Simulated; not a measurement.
**Stress against strain in NbIr**

```yaml
crystal:
  lattice:
    - [2.84800, 0.00000, 0.00000]
    - [0.00000, 2.84800, 0.00000]
    - [0.00000, 0.00000, 3.86300]
  atoms:
    - { symbol: Nb, position: [0.50000, 0.50000, 0.50000] }
    - { symbol: Ir, position: [0.00000, 0.00000, 0.00000] }
```

Atom numbers follow the list: Nb1, Ir2.

The conventional cell has a = 2.848 Å, b = 2.848 Å, c = 3.863 Å, α = 90.00°, β = 90.00°, γ = 90.00°. Nb (atom 1) is surrounded by 8 Ir at 2.79 Å and 4 Nb at 2.85 Å. Around Ir (atom 2) lie 8 Nb at 2.79 Å and 4 Ir at 2.85 Å.

The geometry is COD entry 2310164, unchecked; take it as a test cell.

No spin–orbit coupling, which matters for the heavy atoms here.

The calculation used an electronic-structure code, DFT, LDA, all-electron LAPW, scalar-relativistic.

Sampling and basis: a Γ-centred 14×14×11 k mesh, Fermi–Dirac smearing of 0.08 eV, basis error target 0.25 meV/atom, no spin polarisation.

The strain is applied along the Cartesian axes of the cell as listed (the other components stay zero). Fractional coordinates are held (clamped ions).

σ is the change of stress from the unstrained cell, whose pressure is -6.69 GPa (positive in compression); in σ tension is positive, so slopes are stress–strain coefficients at that pressure. In a metal the k mesh adds noise.

Only quantities that a quadratic follows smoothly over the whole series are listed; rougher ones are left out.

```csv
εzz,σzz (GPa),σxx (GPa)
-0.0200,-9.58,-4.11
-0.0100,-4.66,-1.98
0.0000,0.00,0.00
0.0200,8.37,3.68
```

Task: Fit the series and read off the stiffness at zero strain.

Result: Least-squares fits y = p0 + p1 x + p2 x² to the rows give σzz (GPa): p1 = 449, p2 = -1500; σxx (GPa): p1 = 195, p2 = -560. So C33 = 449 GPa and C13 = 195 GPa, for these axes.

Task: One run, at εzz = 0.0100, is withheld. Predict its row.

Result: The fits give 4.33, 1.90; the run gave 4.35, 1.88.

Cost: 5 timed runs behind this (inputs of 2 atoms) took 52 to 65 s of wall time each (median 54 s), on one thread of AMD EPYC 9R45 (Zen 5). Launch command: `dft run input.yaml --threads 1 --pin off --max-ram 3072MiB --backend cpu --events-out ev --progress --plain --runs-dir out`. The hosts were shared, so the times are rough. The program was a development build.
